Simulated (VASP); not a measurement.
Runs of VASP 6.6.1 on TaF3. Symmetry: Pm-3m, No. 221, cubic system. The conventional cell has a = 3.901 Å, b = 3.901 Å, c = 3.901 Å, α = 90.00°, β = 90.00°, γ = 90.00°. Around Ta (site symmetry m-3m) lie 6 F at 1.95 Å. Around F (site symmetry 4/mmm) lie 2 Ta at 1.95 Å. 

```csv
task,level,cell,k mesh,cutoff (eV),smearing,gap on the mesh (eV),pressure (GPa),relaxed volume (Å³/atom)
relaxation of cell and atoms,vdW-DF,relaxed,7 × 7 × 7,600,fermi-dirac 0.05 eV,none,0.0,18.13
relaxation of cell and atoms,PBEsol,relaxed,5 × 5 × 5,600,fermi-dirac 0.05 eV,none,0.0,16.94
single point,PBE,as given,7 × 7 × 7,520,gaussian 0.016 eV,none,26.1,-
relaxation of cell and atoms,vdW-DF-cx,relaxed,7 × 7 × 7,600,fermi-dirac 0.05 eV,none,0.0,17.18
relaxation of cell and atoms,PBE,relaxed,5 × 5 × 5,600,fermi-dirac 0.05 eV,none,0.0,(a)
relaxation of cell and atoms,vdW-DF2,relaxed,7 × 7 × 7,600,fermi-dirac 0.05 eV,none,-0.1,18.38
relaxation of cell and atoms,BEEF-vdW,relaxed,7 × 7 × 7,600,fermi-dirac 0.05 eV,none,0.0,17.87
relaxation of cell and atoms,PW91,relaxed,5 × 5 × 5,600,fermi-dirac 0.05 eV,none,0.0,(c)
relaxation of cell and atoms,optPBE-vdW,relaxed,7 × 7 × 7,600,fermi-dirac 0.05 eV,none,0.0,(d)
relaxation of cell and atoms,revPBE,relaxed,5 × 5 × 5,600,fermi-dirac 0.05 eV,none,0.0,17.90
relaxation of cell and atoms,RPBE+D4,relaxed,5 × 5 × 5,600,fermi-dirac 0.05 eV,none,0.0,(b)
relaxation of cell and atoms,vdW-DF-cx,relaxed,5 × 5 × 5,600,fermi-dirac 0.05 eV,none,0.0,17.15
```

Alike in all rows: potentials or basis VASP PAW PBE potentials, release 64 (Ta_pv, F); no spin polarisation.

Q: Fill in the values left out.

A: (a) 17.54; (b) 17.72; (c) 17.55; (d) 17.68.

Caveats: the volume moved by over 15 % at a fixed basis, so the end points are rough (some runs); the PAW data sets were made with another functional, which shifts forces and pressure a little (some runs); the volume moved by +22 % from the deposited cell, more than functionals usually miss (some runs); so large a pressure means that the cell lies far from this level's equilibrium, or that cutoff or potentials fall short (some runs); the volume moved by +16 % from the deposited cell, more than functionals usually miss (some runs); the volume moved by +24 % from the deposited cell, more than functionals usually miss (some runs); the volume moved by +20 % from the deposited cell, more than functionals usually miss (some runs).

A k mesh can miss the band edges, and the runs leave out spin-orbit coupling on Ta.

A gap of «none» marks a metal or a gap under the smearing width.

Not every run made on this cell is shown here.

Time and hardware: 12 timed runs behind this (inputs of 4 atoms) took 24 s to 4.7 min of wall time each (median 66 s), on one MPI rank of various AMD EPYC and Intel Xeon processors. Of these: PBEsol cell relaxation, 24 s; revPBE cell relaxation, 24 s; PW91 cell relaxation, 25 s; vdW-DF-cx cell relaxation (2 runs), 1.7 to 3.9 min each; optPBE-vdW cell relaxation, 3.8 min; vdW-DF cell relaxation, 4.7 min. Launch command: `mpirun -np 1 vasp_std > vasp.out`. This isn't a like-for-like benchmark. The hosts were shared, so the times are rough.
